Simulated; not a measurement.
Bulk crystal (Ti$_{3}$AlC) after relaxation:

```yaml
crystal:
  lattice:
    - [4.17888, 0.00000, 0.00000]
    - [0.00000, 4.17888, 0.00000]
    - [0.00000, 0.00000, 4.17888]
  atoms:
    - { symbol: Ti, position: [0.50000, 0.50000, 0.00000] }
    - { symbol: Ti, position: [0.50000, 0.00000, 0.50000] }
    - { symbol: Ti, position: [0.00000, 0.50000, 0.50000] }
    - { symbol: Al, position: [0.00000, 0.00000, 0.00000] }
    - { symbol: C, position: [0.50000, 0.50000, 0.50000] }
```

Miller indices refer to the conventional cell of Pm-3m (No. 221), a = 4.179 Å, b = 4.179 Å, c = 4.179 Å, α = 90.00°, β = 90.00°, γ = 90.00°.

The (100) slab of 6 planes, 10.4 Å thick with 15 Å of vacuum as cut; outer planes TiAl (top) and Ti2C (bottom).

The calculation used DFT PBE, scalar-relativistic, plane waves, PAW. Plane waves to 420 eV, a k mesh through Γ of 8×8×1 on the computed 15-atom cell and Gaussian smearing (0.10 eV); no spin polarisation. A dipole correction removes the field between periodic images along c.

With the atoms at the bulk's places:

```yaml
Surface_energy_mean_of_both_faces: 2.09 J/m²
Work_function: 3.86 eV (top), 3.70 eV (bottom)
Dipole_of_the_slab_along_+c_per_cell: -0.02 e·Å
```

Question: What changes when all atoms relax within this surface cell and its symmetry?

Answer: The energy falls by 0.150 J/m² a face, and the largest move is 0.16 Å.

```
Surface energy (mean of both faces)   : 1.94 J/m²
Work function                         : 3.63 eV (top), 4.27 eV (bottom)
Dipole of the slab along +c, per cell : 0.06 e·Å
```

```tsv
plane (bottom to top)	atoms	spacing to next, bulk (Å)	relaxed (Å)	change (%)	rumpling (Å)
1	Ti2C	2.089	2.036	-2.5	0.316
2	TiAl	2.089	2.095	+0.3	0.000
3	Ti2C	2.089	2.084	-0.3	0.005
4	TiAl	2.089	2.084	-0.3	0.018
5	Ti2C	2.089	2.000	-4.3	0.007
6	TiAl				0.105
```

Wall times, where recorded: PBE single point (2 runs, 5 to 15 atoms), 3.6 to 9.3 s each on 1 to 2 threads; PBE cell relaxation (5 atoms), 11 s on 2 threads; PBE relaxation (15 atoms), 48 s on 2 threads. They ran on various AMD EPYC and Intel Xeon processors. Launch command of the longest: `dft run input.yaml --threads 2 --pin off --max-ram 5120MiB --backend cpu --events-out ev --progress --plain --runs-dir out`. Each time covers all that its run computed. The hosts were shared with other jobs. The program was a development build.
